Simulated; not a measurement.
# Br: the effect of target pressure

Br:

```
Br
1.0
    -1.42349    1.42349    3.57752
     1.42349   -1.42349    3.57752
     1.42349    1.42349   -3.57752
Br
1
Direct
  0.00000 0.00000 0.00000
```

Alike in all runs:

| Property | Result |
| --- | --- |
| Program | unnamed code |
| Task | relaxation of cell and atoms |
| Functional | PBE |
| Potentials or basis | built-in PAW |
| Cutoff | 420 eV (not typed: the program's choice for these potentials) |
| k mesh | 13 × 13 × 13 |
| Occupations | fermi-dirac, width 0.05 eV |
| Spin | no spin polarisation |

Each run relaxes the cell or the atoms first.

**Question.** One run gave: relaxed volume 20.24 Å³/atom. Which target pressure did it use?
A. 20 GPa
B. 5 GPa
C. 0 GPa
D. 30 GPa
E. 10 GPa

**Answer.** A.

```csv
target pressure,relaxed volume (Å³/atom)
0 GPa,37.03
2 GPa,28.38
5 GPa,25.43
10 GPa,22.91
20 GPa,20.24
30 GPa,18.62
```

Caveats: the plane-wave basis is chosen anew once the cell has moved, so the energies of steps on either side of that aren't comparable; an odd number of electrons without spin polarisation forces a metal; a magnetic or distorted state may lie lower; the volume moved by over 15 % (some runs).

Timing: 6 timed runs behind this (PBE cell relaxation) needed 6.1 to 16 s of wall time each (median 9 s), on 2 threads of Arm Neoverse V2. Launch command: `dft run input.yaml --threads 2 --pin off --max-ram 5632MiB --backend cpu --events-out ev --progress --plain --runs-dir out`. The hosts were shared, so the times are rough. The program was a development build.
